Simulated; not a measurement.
MgO2: equation of state with BPBE

MgO2:

```
Mg O
1.0
     4.82861    0.00000    0.00000
     0.00000    4.82861    0.00000
     0.00000    0.00000    4.82861
Mg O
4 8
Direct
  0.00000 0.00000 0.00000
  0.50000 0.00000 0.50000
  0.50000 0.50000 0.00000
  0.00000 0.50000 0.50000
  0.58942 0.91058 0.08942
  0.91058 0.08942 0.58942
  0.08942 0.58942 0.91058
  0.41058 0.41058 0.41058
  0.58942 0.58942 0.58942
  0.91058 0.41058 0.08942
  0.08942 0.91058 0.41058
  0.41058 0.08942 0.91058
```

The cell is a database's computed one.

```
Program             : unnamed code
Task                : equation of state
Functional          : BPBE
Potentials or basis : built-in PAW
Cutoff              : 420 eV
Density cutoff      : 1680 eV
k mesh              : 6 × 6 × 6
Occupations         : fermi-dirac, width 0.05 eV
Spin                : no spin polarisation
```

```yaml
Equilibrium_volume: 9.77 Å³/atom
Bulk_modulus_at_fixed_shape_and_positions: 136 GPa
Pressure_derivative_of_the_bulk_modulus: "4.1 (rough: it moves with the points fitted)"
```

Energy against volume, from the lowest point:
```tsv
volume (Å³/atom)	energy (meV/atom)
8.819	46.55
9.007	28.92
9.194	15.87
9.382	6.91
9.569	1.74
9.757	0.00
9.945	1.24
```

All runs of the series together: 34 s on 2 threads of Arm Neoverse V1, on a shared host.

Caveat: the potentials were made for another functional, which shifts forces and pressure; the cell was scaled at fixed shape and fractional positions, which overstates the stiffness of a crystal with free parameters, most of all of layers and chains.
